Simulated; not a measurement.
# LiAg: course of a relaxation

Level of theory: DFT PBE, scalar-relativistic, plane waves, PAW. Settings: 420 eV cutoff, 14×14×14 k-mesh, Gaussian smearing of 0.10 eV, no spin polarisation.

What was changed: biaxial strain in the a-b plane, c and atoms relaxed: +4.5 %.

Input:

```yaml
crystal:
  lattice:
    - [3.3226292599, 0.0, 0.0]
    - [0.0, 3.3226292599, 0.0]
    - [0.0, 0.0, 3.0937016937]
  atoms:
    - { symbol: Li, position: [0.5, 0.5, 0.5] }
    - { symbol: Ag, position: [0.0, 0.0, 0.0] }
basis:
  ecutwfc: 420
kpoints:
  mp_grid: { grid: [14, 14, 14] }
hamiltonian:
  xc: pbe
scf:
  occupations: { method: gaussian, width: 0.1 }
output:
  forces: true
  stress: true
  eigenvalues: true
relax:
  adjacent_minimum: "off"
  f_tol: 0.008
  max_steps: 40
  cell: { stress_tol: 0.015, fix: [a, b, gamma] }
```

F is the free energy. Steps run on the plane waves of an earlier cell, but the last one, and at times one on the way, on a freshly chosen basis, so a repeated geometry can differ a little in energy. The held parts of the cell keep their stress, so P needn't end at zero.

Steps:

| step | F − F(1) (eV) | largest force component (eV/Å) | V (Å³/atom) | P (GPa) |
| --- | --- | --- | --- | --- |
| 1 | 0.0000 | 0.000 | 17.077 | -2.19 |
| 2 | -0.0081 | 0.000 | 16.580 | -1.09 |
| 3 | -0.0084 | 0.000 | 16.478 | -0.83 |
| 4 | -0.0084 | 0.000 | 16.495 | -0.87 |
| 5 | -0.0081 | 0.000 | 16.495 | -0.87 |

Relaxed structure:

```yaml
crystal:
  lattice:
    - [3.32263, 0.00000, 0.00000]
    - [0.00000, 3.32263, 0.00000]
    - [0.00000, 0.00000, 2.98832]
  atoms:
    - { symbol: Li, position: [0.50000, 0.50000, 0.50000] }
    - { symbol: Ag, position: [0.00000, 0.00000, 0.00000] }
```

The structure is tetragonal, space group P4/mmm (No. 123). The conventional cell has a = 3.323 Å, b = 3.323 Å, c = 2.988 Å, α = 90.00°, β = 90.00°, γ = 90.00°. Li (site symmetry 4/mmm) is surrounded by 8 Ag at 2.78 Å and 2 Li at 2.99 Å. Ag (site symmetry 4/mmm) has 8 Li at 2.78 Å and 2 Ag at 2.99 Å as nearest neighbours.

The run converged. The run took of the order of 60 core-seconds.